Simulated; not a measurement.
# NiF2: relaxing cell and atoms, part 2 of 2

Aim: in NiF2, a crystal from a database, its volume scaled a little, relax cell and atoms, then read levels, charges and fields where it ends.

DFT, r2SCAN, with U_eff = 6.5 eV on Ni d, collinear spin, plane waves, PAW. Relaxing cell and atoms. Earlier steps stand in the parts before.

## 3. The log goes on

The log, continued:

```text
relax step   3: F+E_penalty+E_count = -14930.34413975 eV  Δ(F+E_penalty+E_count) = -5.157e-3 eV  max|allowed force component| = 9.973e-4 eV/Å  Δτ_max = 0.0015 Å  P = +0.059 GPa  Ω = 67.810 Å³  energy of the carried Pulay correction = +2.448e-3 eV  (7 SCF iters, dr2 threshold 6.00e-7 eV, accepted)
Crystal: 6 atoms, lattice volume = 67.843 Å³
iter 1 solved again at ethr=1.37e-8 eV; its pass at ethr=3.10e-3 eV (dr2=8.78e-6 eV) is discarded
SCF iter   1: F=-14930.344089 eV  HF=-14930.344085 eV  |F-HF|=4.42e-6  |Δ(HF+E_count)|=         —  Δρ=5.80e-5 (↑5.80e-5 ↓5.80e-5)  dr2=8.48e-6  dr2_τ=4.64e-6  dr2_m=1.80e-7  M=0.000 μB ∫|m|=3.928 μB  β_m=0.30  ethr=1.37e-8  ⟨swp⟩=2.0  Hψ=15807  notcnv=0
preconditioner: auto → Resta (q_TF=auto, 2.702 Å⁻¹)  ε∞=4.0  [insulator: Δε(μ)=6.084 eV  Ē_g=18.143 eV  σ=0.020 eV  W_gap=1.00  n_scr=22 (ndim 8)  ℏωp=31.2 eV  f_vac=0.165  D(μ)=0.00/eV (n_scr^D=0)  ε∞_Penn≈4.0]
spin=Collinear: Resta preconditioning applied to the charge; magnetization (m = ρ↑ − ρ↓) channel mixes plain (no charge-response kernel on spin).
SCF iter   2: F=-14930.344094 eV  HF=-14930.344095 eV  |F-HF|=6.90e-7  |Δ(HF+E_count)|=   9.88e-6  Δρ=3.27e-5 (↑3.27e-5 ↓3.27e-5)  dr2=2.18e-6  dr2_τ=4.53e-8  dr2_m=9.82e-8  M=0.000 μB ∫|m|=3.928 μB  β_m=0.30  ethr=1.32e-8  ⟨swp⟩=2.0  Hψ=5369  notcnv=0  κ⁻¹=1.0e0(r=1)
SCF iter   3: F=-14930.344095 eV  HF=-14930.344095 eV  |F-HF|=5.31e-8  |Δ(HF+E_count)|=   3.67e-8  Δρ=2.25e-5 (↑2.25e-5 ↓2.25e-5)  dr2=7.15e-7  dr2_τ=1.50e-8  dr2_m=4.13e-8  M=0.000 μB ∫|m|=3.928 μB  β_m=0.30  ethr=3.40e-9  ⟨swp⟩=2.5  Hψ=5375  notcnv=0  κ⁻¹=5.1e-2(r=2)
SCF iter   4: F=-14930.344095 eV  HF=-14930.344095 eV  |F-HF|=9.24e-8  |Δ(HF+E_count)|=   1.80e-7  Δρ=1.22e-5 (↑1.22e-5 ↓1.22e-5)  dr2=1.39e-7  dr2_τ=2.15e-9  dr2_m=6.77e-9  M=0.000 μB ∫|m|=3.928 μB  β_m=0.30  ethr=1.12e-9  ⟨swp⟩=2.0  Hψ=5450  notcnv=0  κ⁻¹=4.5e-3(r=3)
SCF iter   5: F=-14930.344095 eV  HF=-14930.344095 eV  |F-HF|=5.36e-9  |Δ(HF+E_count)|=   1.26e-7  Δρ=3.87e-6 (↑3.87e-6 ↓3.87e-6)  dr2=1.45e-8  dr2_τ=3.01e-10  dr2_m=1.09e-9  M=0.000 μB ∫|m|=3.928 μB  β_m=0.30  ethr=2.17e-10  ⟨swp⟩=2.0  Hψ=6505  notcnv=0  κ⁻¹=2.6e-4(r=4)
SCF iter   6: F=-14930.344095 eV  HF=-14930.344095 eV  |F-HF|=3.84e-10  |Δ(HF+E_count)|=   6.62e-9  Δρ=1.55e-6 (↑1.54e-6 ↓1.55e-6)  dr2=2.28e-9  dr2_τ=6.49e-11  dr2_m=3.17e-10  M=0.000 μB ∫|m|=3.928 μB  ethr=1.99e-11  ⟨swp⟩=7.0  Hψ=18573  notcnv=0
SCF 4 converged in 6 iterations: F = -14930.344095 eV  dr2 = 2.28e-9
relax step   4: F+E_penalty+E_count = -14930.34409498 eV  Δ(F+E_penalty+E_count) = +4.477e-5 eV  max|allowed force component| = 3.736e-4 eV/Å  Δτ_max = 0.0002 Å  P = -0.003 GPa  Ω = 67.843 Å³  energy of the carried Pulay correction = +2.397e-3 eV  (6 SCF iters, dr2 threshold 1.27e-8 eV, accepted)
Initial wavefunctions: pseudopotential atomic-orbital guess (no wavefunctions were taken with the density)
iter 1 solved again at ethr=2.15e-7 eV; its pass at ethr=3.10e-3 eV (dr2=1.38e-4 eV) is discarded
SCF iter   1: F=-14930.341618 eV  HF=-14930.341616 eV  |F-HF|=1.60e-6  |Δ(HF+E_count)|=         —  Δρ=6.57e-5 (↑6.57e-5 ↓6.56e-5)  dr2=1.47e-6  dr2_τ=1.00e-6  dr2_m=7.47e-8  M=0.000 μB ∫|m|=3.928 μB  β_m=0.30  ethr=2.15e-7  ⟨swp⟩=3.0  Hψ=24955  notcnv=0
preconditioner: auto → Resta (q_TF=auto, 2.702 Å⁻¹)  ε∞=4.0  [insulator: Δε(μ)=6.085 eV  Ē_g=18.144 eV  σ=0.020 eV  W_gap=1.00  n_scr=22 (ndim 8)  ℏωp=31.2 eV  f_vac=0.164  D(μ)=0.00/eV (n_scr^D=0)  ε∞_Penn≈4.0]
spin=Collinear: Resta preconditioning applied to the charge; magnetization (m = ρ↑ − ρ↓) channel mixes plain (no charge-response kernel on spin).
SCF iter   2: F=-14930.341619 eV  HF=-14930.341618 eV  |F-HF|=9.55e-7  |Δ(HF+E_count)|=   1.38e-6  Δρ=4.93e-5 (↑4.93e-5 ↓4.93e-5)  dr2=1.12e-6  dr2_τ=2.36e-7  dr2_m=4.25e-8  M=0.000 μB ∫|m|=3.928 μB  β_m=0.30  ethr=2.30e-9  ⟨swp⟩=2.0  Hψ=6297  notcnv=0  κ⁻¹=1.0e0(r=1)
SCF iter   3: F=-14930.341619 eV  HF=-14930.341618 eV  |F-HF|=2.84e-7  |Δ(HF+E_count)|=   7.17e-7  Δρ=3.15e-5 (↑3.15e-5 ↓3.15e-5)  dr2=6.06e-7  dr2_τ=9.06e-8  dr2_m=1.58e-8  M=0.000 μB ∫|m|=3.928 μB  β_m=0.30  ethr=1.75e-9  ⟨swp⟩=1.1  Hψ=4062  notcnv=0  κ⁻¹=1.7e-1(r=2)
SCF iter   4: F=-14930.341619 eV  HF=-14930.341619 eV  |F-HF|=8.75e-9  |Δ(HF+E_count)|=   3.25e-7  Δρ=5.30e-6 (↑5.30e-6 ↓5.30e-6)  dr2=2.71e-8  dr2_τ=1.71e-9  dr2_m=3.64e-10  M=0.000 μB ∫|m|=3.928 μB  β_m=0.30  ethr=9.47e-10  ⟨swp⟩=2.8  Hψ=6312  notcnv=0  κ⁻¹=2.2e-2(r=3)
SCF iter   5: F=-14930.341619 eV  HF=-14930.341619 eV  |F-HF|=4.70e-9  |Δ(HF+E_count)|=   1.65e-8  Δρ=1.83e-6 (↑1.83e-6 ↓1.83e-6)  dr2=2.56e-9  dr2_τ=1.39e-10  dr2_m=1.03e-10  M=0.000 μB ∫|m|=3.928 μB  β_m=0.30  ethr=4.23e-11  ⟨swp⟩=2.0  Hψ=6501  notcnv=0  κ⁻¹=1.4e-3(r=4)
SCF iter   6: F=-14930.341619 eV  HF=-14930.341619 eV  |F-HF|=2.43e-9  |Δ(HF+E_count)|=   4.32e-9  Δρ=8.79e-7 (↑8.77e-7 ↓8.79e-7)  dr2=5.49e-10  dr2_τ=8.64e-12  dr2_m=6.18e-11  M=0.000 μB ∫|m|=3.928 μB  β_m=0.30  ethr=3.99e-12  ⟨swp⟩=2.0  Hψ=5982  notcnv=0  κ⁻¹=1.6e-4(r=5)
SCF iter   7: F=-14930.341619 eV  HF=-14930.341619 eV  |F-HF|=4.67e-10  |Δ(HF+E_count)|=   2.51e-9  Δρ=5.75e-7 (↑5.73e-7 ↓5.75e-7)  dr2=2.46e-10  dr2_τ=2.91e-12  dr2_m=3.58e-11  M=0.000 μB ∫|m|=3.928 μB  β_m=0.30  ethr=1.00e-12  ⟨swp⟩=2.0  Hψ=6570  notcnv=0  κ⁻¹=6.9e-5(r=6)
SCF iter   8: F=-14930.341619 eV  HF=-14930.341619 eV  |F-HF|=1.64e-11  |Δ(HF+E_count)|=  5.75e-10  Δρ=2.70e-7 (↑2.67e-7 ↓2.70e-7)  dr2=5.63e-11  dr2_τ=8.39e-13  dr2_m=1.64e-11  M=0.000 μB ∫|m|=3.928 μB  β_m=0.30  ethr=1.00e-12  ⟨swp⟩=5.0  Hψ=18031  notcnv=0  κ⁻¹=4.1e-6(r=7)
SCF iter   9: F=-14930.341619 eV  HF=-14930.341619 eV  |F-HF|=3.46e-11  |Δ(HF+E_count)|=  5.46e-12  Δρ=1.61e-7 (↑1.59e-7 ↓1.61e-7)  dr2=9.65e-12  dr2_τ=2.21e-13  dr2_m=6.51e-12  M=0.000 μB ∫|m|=3.928 μB  ethr=1.00e-12  ⟨swp⟩=5.6  Hψ=15672  notcnv=0
SCF 5 converged in 9 iterations: F = -14930.341619 eV  dr2 = 9.65e-12
relax step   5: F+E_penalty+E_count = -14930.34161863 eV  Δ(F+E_penalty+E_count) = +2.476e-3 eV  max|allowed force component| = 4.151e-4 eV/Å  Δτ_max = 0.0000 Å  P = +0.006 GPa  Ω = 67.843 Å³  stress off target by 6.66e-3 GPa  SCF on the basis re-selected at this cell (its energy is not comparable with the rows above)  (9 SCF iters)
basis re-selected at this cell: Δ(F+E_penalty+E_count) = +2.476e-3 eV, ΔP = +0.009 GPa vs the last step (what re-selecting the basis moved, of the pressure what is left beyond the Pulay correction that the steps carried, after the strain that the cell walked since its last selection, with what the two solves' SCF thresholds leave and, on support functions, any second-order correction that the steps lacked; it is no measure of the basis error at this ecutwfc). This SCF's stress stands 6.66e-3 GPa from its target on what of the cell is left free (relax.cell.stress_tol is 5.00e-2 GPa) and its largest allowed force component is 4.15e-4 eV/Å (relax.f_tol is 3.00e-2 eV/Å): within both
SCF converged after 9 iterations
Stability not checked: this state was not tested for a lower state beside it, because the mixer in use, unlike msr1, does not test its closes by its own steps (another_mixer; see scf.mixing.algorithm and scf.lower_state_search)
Magnetization: 0.0000 μB (32.0000 up, 32.0000 down)
Absolute magnetization: 3.9260 μB (∫|ρ↑−ρ↓|, with the PAW one-centre terms)
Spin contamination: 1.9956 ħ² per cell (⟨S²⟩ above its minimum at these occupations)
Per-site moments (μB) at R_I (Å): [(1.7953443550259465, 0.8283903841876724), (-1.7953443603636645, 0.8283903875181787), (-0.01964386462583888, 0.8283903841876724), (0.019643869279568942, 0.8283903875181787), (-0.01964386462583902, 0.8283903841876732), (0.019643869279568883, 0.8283903875181787)]
Free energy (F): -14930.341619 eV
Harris-Foulkes:  -14930.341619 eV  (|F-HF|=3.46e-11)
Internal energy: -14930.341619 eV  (E = F + TS)
E sigma→0 (E₀):  -14930.341619 eV
Fermi energy:    7.163166 eV
--- Per-component energies (eV) ---
  E_band       = -1202.539590
  E_kinetic    = 1374.593131
  E_local      = -11361.612028  (includes V_loc(G=0)·N_el)
  E_nonlocal   = 1588.900063
  E_hartree    = 4642.872960
  E_xc         = -466.965331
  E_vxc        = -684.900324  (∫ρ·V_xc dr)
  E_hubbard    = 0.919712  (on-site DFT+U / exact-exchange correction)
  E_vhub       = -51.022164  (the Hubbard potential's part of the band-sum identity)
  E_paw        = -4106.766428  (= ΣΔE_a)
  E_vpaw       = -1403.169735  (= ΣTr[D̂ρ^β])
  E_aug_tail   = 0.004382  (compensation charges beyond the density's cutoff)
  E_vtau       = 48.921163  (kinetic-family band-sum trace: ∫τ·v_τ [+ j·A + Jᵃ·Aᵃ] dr)
  E_ewald      = -6601.562377
  E_core_change = -0.725703  (= ΣΔE_core)
  E_smearing   = -0.000000  (= −TS)
  E_closure    = -0.000000  (closes the sum)
  Σ components = -14930.341619   (vs F -14930.341619, Δ=0.00e0)
--- Forces (eV/Å), atoms counted from 1 ---
  atom   1  Ni     0.00000000    -0.00000000     0.00000000
  atom   2  Ni    -0.00000000     0.00000000     0.00000000
  atom   3  F      0.00041507     0.00041507     0.00000000
  atom   4  F     -0.00041408     0.00041408    -0.00000000
  atom   5  F     -0.00041507    -0.00041507    -0.00000000
  atom   6  F      0.00041408    -0.00041408     0.00000000
  max |Σ_I F_I| component: 2.17e-19 eV/Å
--- Stress (GPa, compression-positive) ---
        0.005369      -0.000003       0.000000
       -0.000003       0.005369       0.000000
        0.000000       0.000000       0.006656
  P = ⅓ Tr σ = 0.0058 GPa (0.058 kbar)
--- Band table (eV; the first three rows and the last of 90) ---
  k-point 0 ↑: bands = ["-102.3503", "-98.8731", "-61.2900", "-61.2147", "-61.1918", "-57.9368", "-57.9333", "-57.9118", "-18.3178", "-17.5865", "-17.5748", "-17.5395", "-1.8885", "-1.8056", "-1.4719", "-0.6054", "0.4645", "0.6874", "1.2263", "1.3717", "1.3824", "1.5572", "1.5837", "1.7318", "2.2886", "2.7012", "3.1396", "3.1538", "3.3788", "3.5252", "3.6096", "4.1209", "10.2054", "11.7081", "11.8340", "15.9872", "16.1036", "17.0500", "19.2692", "20.1254", "21.0883"]
  k-point 1 ↑: bands = ["-102.3502", "-98.8730", "-61.2912", "-61.2147", "-61.1916", "-57.9384", "-57.9332", "-57.9117", "-18.2655", "-17.5959", "-17.5764", "-17.5273", "-1.8543", "-1.7501", "-1.3128", "-0.5079", "0.2898", "0.5697", "1.2344", "1.2606", "1.2921", "1.5012", "1.5967", "1.9228", "2.2081", "2.4724", "3.1634", "3.2438", "3.3496", "3.4427", "3.5333", "3.9087", "10.7026", "11.7172", "11.7510", "16.4334", "16.5686", "17.1476", "19.3395", "20.2036", "20.7074"]
  k-point 2 ↑: bands = ["-102.3500", "-98.8729", "-61.2942", "-61.2145", "-61.1912", "-57.9421", "-57.9327", "-57.9115", "-18.1252", "-17.6180", "-17.5928", "-17.4982", "-1.8117", "-1.5758", "-0.8439", "-0.2391", "-0.0181", "0.2712", "0.9206", "0.9242", "1.2337", "1.6813", "1.7496", "1.8958", "2.0386", "2.1353", "3.2179", "3.2264", "3.2822", "3.3065", "3.4000", "3.4946", "11.5501", "11.6353", "12.1233", "17.2528", "17.5535", "17.6906", "19.5691", "19.7286", "20.1541"]
  k-point 44 ↓: bands = ["-102.3499", "-98.8727", "-61.2983", "-61.2142", "-61.1907", "-57.9473", "-57.9321", "-57.9112", "-17.7298", "-17.7145", "-17.6824", "-17.5104", "-1.5755", "-1.0964", "-0.8173", "-0.5343", "-0.3541", "-0.2909", "0.5501", "0.9677", "1.3716", "1.3947", "1.5782", "1.7963", "2.2410", "2.3100", "3.0396", "3.0727", "3.2050", "3.2696", "3.4829", "3.6324", "11.5712", "11.7303", "15.7979", "15.9819", "17.1149", "17.7936", "18.6107", "18.8766", "19.4032"]
Occupation matrices written to <dir>
--- Relaxed structure (4 steps of the walk, 4 accepted, 1 SCFs on fresh bases) ---
  F+E_penalty+E_count = -14930.34161863 eV   max|allowed force component| = 4.151e-4 eV/Å   (the final SCF, on the basis selected at the relaxed cell)
  cell:  # Å, volume = 67.8432 Å³
    - [4.685576382612571, 7.972535781399479e-8, -4.306562247856325e-33]
    - [7.972535781399479e-8, 4.685576382612571, 8.463015955823425e-34]
    - [-2.8560370237772998e-33, 5.612524680139284e-34, 3.090155864563127]
  atoms:
    - { symbol: Ni, position: [-5.751762783300557e-21, -1.437940695825268e-20, 2.7936438696998587e-34] }
    - { symbol: Ni, position: [0.4999999999999999, 0.4999999999999999, 0.5] }
    - { symbol: F, position: [0.30306310535183406, 0.30306310535183406, -1.7942410326945855e-34] }
    - { symbol: F, position: [0.19693688311644086, 0.803063116883559, 0.5] }
    - { symbol: F, position: [0.6969368946481657, 0.6969368946481657, 1.3640484626508632e-34] }
    - { symbol: F, position: [0.803063116883559, 0.19693688311644086, 0.5] }
--- Löwdin populations: 6 sites ---
  site symbol       q [e]    m [muB]
     0     Ni     16.5321     1.8376
     1     Ni     16.5321    -1.8376
     2      F      7.6858    -0.0251
     3      F      7.6858     0.0251
     4      F      7.6858    -0.0251
     5      F      7.6858     0.0251
  spilling = 0.003008 (of n_electrons = 64.000000)
--- Bader charges: 6 sites ---
  site symbol  charge [e]  shift [e]    m [muB]
     0     Ni      1.5470     0.0060     1.8524
     1     Ni      1.5470     0.0060    -1.8524
     2      F     -0.7735     0.0030    -0.0227
     3      F     -0.7735     0.0030     0.0227
     4      F     -0.7735     0.0030    -0.0227
     5      F     -0.7735     0.0030     0.0227
  estimated error of the sums over rays = 2.0e-4 e
```

Run time: 1.7 min. Hardware: 2 threads of an x86-64 CPU, shared host; peak memory 0.83 GiB.

Step by step:

| step | energy from step 1 (eV/cell) | largest force component (eV/Å) | pressure (GPa) | volume (Å³) |
| --- | --- | --- | --- | --- |
| 1 | 0.0000 | 0.0129 | -2.74 | 69.40 |
| 2 | -0.0116 | 0.0102 | -1.46 | 68.65 |
| 3 | -0.0168 | 0.0010 | 0.06 | 67.81 |
| 4 | -0.0168 | 0.0004 | 0.00 | 67.84 |
| 5 | -0.0143 | 0.0004 | 0.01 | 67.84 |

Step 1 is the start. Step 5 repeats the geometry before on a plane-wave basis chosen anew for that cell, so the energy can jump there without any move; the table keeps such jumps.

| input's cell | before | after | change |
| --- | --- | --- | --- |
| a (Å) | 4.712 | 4.686 | -0.6 % |
| b (Å) | 4.712 | 4.686 | -0.6 % |
| c (Å) | 3.125 | 3.090 | -1.1 % |
| volume (Å³/atom) | 11.57 | 11.31 | -2.2 % |

## 4. Total and projected density of states

Counts of states in windows (eV from the Fermi level; tetrahedra), total and projected:

| from | to | total | up | down | F p | Ni d |
| --- | --- | --- | --- | --- | --- | --- |
| -10.0 | -9.0 | 0.31 | 0.16 | 0.16 | 0.10 | 0.20 |
| -9.0 | -8.0 | 4.29 | 2.15 | 2.15 | 1.27 | 2.92 |
| -8.0 | -7.0 | 5.13 | 2.56 | 2.56 | 2.45 | 2.50 |
| -7.0 | -6.0 | 6.26 | 3.13 | 3.13 | 2.39 | 3.71 |
| -6.0 | -5.0 | 8.70 | 4.35 | 4.35 | 5.29 | 3.23 |
| -5.0 | -4.0 | 7.70 | 3.85 | 3.85 | 5.63 | 1.96 |
| -4.0 | -3.0 | 7.59 | 3.81 | 3.81 | 5.86 | 1.67 |
| -3.0 | -2.0 | 0.00 | 0.00 | 0.00 | 0.00 | 0.00 |
| -2.0 | -1.0 | 0.00 | 0.00 | 0.00 | 0.00 | 0.00 |
| -1.0 | 0.0 | 0.00 | 0.00 | 0.00 | 0.00 | 0.00 |
| 0.0 | 1.0 | 0.00 | 0.00 | 0.00 | 0.00 | 0.00 |
| 1.0 | 2.0 | 0.00 | 0.00 | 0.00 | 0.00 | 0.00 |
| 2.0 | 3.0 | 0.00 | 0.00 | 0.00 | 0.00 | 0.00 |
| 3.0 | 4.0 | 0.11 | 0.06 | 0.06 | 0.00 | 0.01 |
| 4.0 | 5.0 | 4.10 | 2.05 | 2.05 | 0.26 | 3.49 |
| 5.0 | 6.0 | 0.56 | 0.28 | 0.28 | 0.06 | 0.11 |
| 6.0 | 7.0 | 0.64 | 0.32 | 0.32 | 0.08 | 0.03 |

On the mesh the valence top lies at -3.04 eV and the conduction bottom at 3.04 eV on this scale.

## 5. Populations, charges, moments

By element, from the tables in the log (a charge is positive for electrons lost): Löwdin charges also hold the electrons that the projection spills.

| element | atoms | Bader charge (e) | Bader volume (Å³) | Löwdin charge (e) | Bader moment, size (μB) |
| --- | --- | --- | --- | --- | --- |
| Ni | 2 | +1.55 | 8.8 | +1.47 | 1.85 |
| F | 4 | -0.77 | 12.5 | -0.69 | 0.02 |

The Löwdin projection spills 0.3 % of the electrons and depends on the orbitals chosen; where it disagrees with Bader's partition, neither is an observable.

Occupation eigenvalues of the Hubbard shells:

| atom | shell | spin | eigenvalues |
| --- | --- | --- | --- |
| Ni1 | d | up | 1.00 1.00 1.00 1.00 1.00 |
| Ni1 | d | down | 0.07 0.07 1.00 1.00 1.00 |
| Ni2 | d | up | 0.07 0.07 1.00 1.00 1.00 |
| Ni2 | d | down | 1.00 1.00 1.00 1.00 1.00 |

The main site moments: Ni1 up, Ni2 down.

## 6. Maps of the fields

Maps in the plane spanned by a and b at height 0.000 along c (axes of the input's cell), one cell: a runs left to right (14 points from zero), b bottom to top (14 points), 90° apart. Near the nuclei they are pseudo-fields.

Valence density. Ten steps from '0' (0.02 e/Å³) to '9' (61.00 e/Å³), finer at the low end (step k begins (100^(k/10) - 1)/99 of the way up):
```
76200000000025
32000000011112
00000000244310
00000000366410
00000000256410
00000000123200
00000000000000
00023210000000
00146520000000
00146630000000
00134420000000
32111100000002
75200000000026
97300000000037
```

Spin density. Values in e/Å³, 14 rows by 14 columns:
```
 2.04  0.72  0.01  0.00  0.00  0.00  0.00  0.00  0.00  0.00  0.00  0.02  0.32  2.23
-0.01  0.01  0.02  0.00  0.00  0.00  0.00  0.00  0.00  0.00  0.00  0.00  0.10  0.32
 0.00  0.00  0.00  0.00  0.00  0.00  0.00  0.00  0.00  0.01  0.05  0.00  0.00  0.02
 0.00  0.00  0.00  0.00  0.00  0.00  0.00  0.00 -0.01 -0.06  0.05  0.05  0.00  0.00
 0.00  0.00  0.00  0.00  0.00  0.00  0.00  0.00  0.00 -0.05 -0.06  0.01  0.00  0.00
 0.00  0.00  0.00  0.00  0.00  0.00  0.00  0.00  0.01  0.00 -0.01  0.00  0.00  0.00
 0.00  0.00  0.00  0.00  0.00  0.00  0.00  0.00  0.00  0.00  0.00  0.00  0.00  0.00
 0.00  0.00  0.00  0.00 -0.01  0.00  0.01  0.00  0.00  0.00  0.00  0.00  0.00  0.00
 0.00  0.00  0.00  0.01 -0.06 -0.05  0.00  0.00  0.00  0.00  0.00  0.00  0.00  0.00
 0.00  0.00  0.00  0.05  0.05 -0.06 -0.01  0.00  0.00  0.00  0.00  0.00  0.00  0.00
 0.00  0.02  0.00  0.00  0.05  0.01  0.00  0.00  0.00  0.00  0.00  0.00  0.00  0.00
-0.01  0.32  0.10  0.00  0.00  0.00  0.00  0.00  0.00  0.00  0.00  0.00  0.02  0.01
 2.04  2.23  0.32  0.02  0.00  0.00  0.00  0.00  0.00  0.00  0.00  0.00  0.01  0.72
 7.59  2.04 -0.01  0.00  0.00  0.00  0.00  0.00  0.00  0.00  0.00  0.00 -0.01  2.04
```

Atoms within 0.2 Å of the plane, in fractions of a and b: Ni at (1.00, 1.00), F at (0.30, 0.30), F at (0.70, 0.70).

## 7. Summary of results

What follows sums up all 2 parts.

| quantity | value |
| --- | --- |
| moves | 3 |
| energy gained | 2.8 meV/atom |
| largest move | 0.00 Å |
| space group (0.01 Å), before / after | P4_2/mnm / P4_2/mnm |
| cell | a = 4.686 Å, b = 4.686 Å, c = 3.090 Å, α = 90.00°, β = 90.00°, γ = 90.00° |
| volume | 11.31 Å³/atom (-2.2 %) |
| pressure at the end | 0.01 GPa |
| gap (mesh) | 6.08 eV, direct |
| Bader charges | Ni +1.55, F -0.77 e |
| net moment | 0.00 μB per cell |
| largest moment | 1.85 μB on Ni (Bader basin) |

The volume shrank by 2.2 %, and the atoms end where they began within the cell; the energy fell by 2.8 meV per atom. With 8 symmetry operations imposed, the end may be a saddle point towards distortions that break them. It is gapped: 6.08 eV, direct at the points sampled; within 0.7 eV of the edges the states project mainly on F p (76 %) and Ni d (24 %) below and Ni s (72 %) and F s (17 %) above. Spin sits mostly on Ni (1.85 μB); the arrangement is compensated, with 0.00 μB net per cell. Ni loses most charge (+1.55 e on average) and F gains most (-0.77 e).

Keep in mind: one start, so the state may not be the lowest; gaps of Fe, Co and Ni magnets can come out low on these datasets.
